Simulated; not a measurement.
**Sr2FeCoO6: one candidate structure**

Aim: relax Sr2FeCoO6 from this start, structure listed in a database for this formula (P4/mmm, No. 123), and see where it ends.

Program: an electronic-structure code. Level of theory: DFT PBE, scalar-relativistic, plane waves, PAW. These are calculated values, not measurements.

## Step 1: Starting point

The structure is tetragonal, space group P4/mmm (No. 123). Conventional cell: a = 3.865 Å, b = 3.865 Å, c = 7.872 Å, α = 90.00°, β = 90.00°, γ = 90.00°. Sr (site symmetry 4mm) has 12 O at 2.73 to 2.78 Å as nearest neighbours. Fe (site symmetry 4/mmm) has 6 O at 1.93 to 1.96 Å as nearest neighbours. Co (site symmetry 4/mmm) has 6 O at 1.93 to 1.97 Å as nearest neighbours. O (site symmetry mmm) has 2 Fe at 1.93 Å and 4 Sr at 2.78 Å as nearest neighbours. O (site symmetry mmm) has 2 Co at 1.93 Å and 4 Sr at 2.74 Å as nearest neighbours. O (site symmetry 4mm) has 1 Fe at 1.96 Å and 1 Co at 1.97 Å and 4 Sr at 2.73 Å as nearest neighbours.

Structure file:

```
CELL_PARAMETERS angstrom
3.86456 0.00000 0.00000
0.00000 3.86456 0.00000
0.00000 0.00000 7.87223
ATOMIC_POSITIONS crystal
Sr 0.50000 0.50000 0.74671
Sr 0.50000 0.50000 0.25329
Fe 0.00000 0.00000 0.00000
Co 0.00000 0.00000 0.50000
O 0.50000 0.00000 0.00000
O 0.50000 0.00000 0.50000
O 0.00000 0.50000 0.00000
O 0.00000 0.50000 0.50000
O 0.00000 0.00000 0.75052
O 0.00000 0.00000 0.24949
```

## Step 2: Probe: one point at the start

File input.yaml:

```yaml
crystal:
  lattice:
    - [3.864563, 0.0, 0.0]
    - [0.0, 3.864563, 0.0]
    - [0.0, 0.0, 7.872226]
  atoms:
    - { symbol: Sr, position: [0.5, 0.5, 0.746709] }
    - { symbol: Sr, position: [0.5, 0.5, 0.253291] }
    - { symbol: Fe, position: [0.0, 0.0, 0.0], spin: 4.0 }
    - { symbol: Co, position: [0.0, 0.0, 0.5], spin: 3.0 }
    - { symbol: O, position: [0.5, 0.0, 0.0] }
    - { symbol: O, position: [0.5, 0.0, 0.5] }
    - { symbol: O, position: [0.0, 0.5, 0.0] }
    - { symbol: O, position: [0.0, 0.5, 0.5] }
    - { symbol: O, position: [0.0, 0.0, 0.750515] }
    - { symbol: O, position: [0.0, 0.0, 0.249485] }
basis:
  ecutwfc: 420
kpoints:
  mp_grid: { grid: [6, 6, 2] }
hamiltonian:
  xc: pbe
scf:
  occupations: { method: gaussian, width: 0.1 }
  lower_state_search: "off"
output:
  forces: true
  stress: true
  eigenvalues: true
  populations: true
magnetization:
  spin_polarized: true
```

Launch:

```bash
$ dft run input.yaml --threads 1 --pin off --max-ram 2560MiB --backend cpu --events-out ev --progress --plain --runs-dir out
```

What it wrote, shortened:

```text
Warning: RAYON_NUM_THREADS=1 ignored (pool sized by the plan → 1); use --threads N
[...]
Pseudopotentials: kind: paw
Pseudopotential: Sr, paw, valence charge 10, recommended cutoff 420 eV (normal), Sr.paw
Pseudopotential: Fe, paw, valence charge 16, recommended cutoff 420 eV (normal), Fe.paw
Pseudopotential: Co, paw, valence charge 17, recommended cutoff 420 eV (normal), Co.paw
Pseudopotential: O, paw, valence charge 6, recommended cutoff 420 eV (normal), O.paw
Functional definition: PBE
[...]
Crystal: 10 atoms, lattice volume = 117.570 Å³
Basis set: ecut = 420 eV, 2315 PW (Γ), exchange–correlation on 54×54×108 points (8 copies of the dense FFT grid, shifted against one another)
[...]
  atom   7  O      0.00000000     0.00000000     0.00000000
  atom   8  O      0.00000000     0.00000000     0.00000000
[...]
--- Stress (GPa, compression-positive) ---
       -5.492185       0.000000       0.000000
        0.000000      -5.492185       0.000000
        0.000000       0.000000      -6.885427
  P = ⅓ Tr σ = -5.9566 GPa (-59.566 kbar)
--- Band table (eV; the first three rows and the last of 40) ---
[...]
--- Löwdin populations: 10 sites ---
  site symbol       q [e]    m [muB]
     0     Sr      8.2937     0.0104
     1     Sr      8.2937     0.0104
     2     Fe     14.7053     2.7520
     3     Co     15.7253     1.7616
     4      O      6.8593     0.2319
     5      O      6.8814     0.2658
     6      O      6.8593     0.2319
     7      O      6.8814     0.2658
     8      O      6.9036     0.1471
     9      O      6.9036     0.1471
  spilling = 0.007790 (of n_electrons = 89.000000)
```

Run time: 17 s. Hardware: 1 thread of Intel Xeon 6975P-C (Granite Rapids), shared host; peak memory 0.58 GiB.

Per atom:

```
atom  moment in the atom's sphere (μB)  Löwdin electrons
 Sr1                              0.01              8.29
 Sr2                              0.01              8.29
 Fe3                              2.69             14.71
 Co4                              1.77             15.73
  O5                              0.15              6.86
  O6                              0.19              6.88
  O7                              0.15              6.86
  O8                              0.19              6.88
  O9                              0.10              6.90
 O10                              0.10              6.90
```

The Löwdin counts miss 0.69 of the 89 electrons, which the atomic orbitals do not span, so they are no charges.

The probe gives pressure -6.0 GPa, largest force 0.55 eV/Å, gap on this mesh none (metal). With stress or forces this large, a rough relaxation on a coarse mesh goes ahead of the careful one.

(Continued in part 2 of 3.)
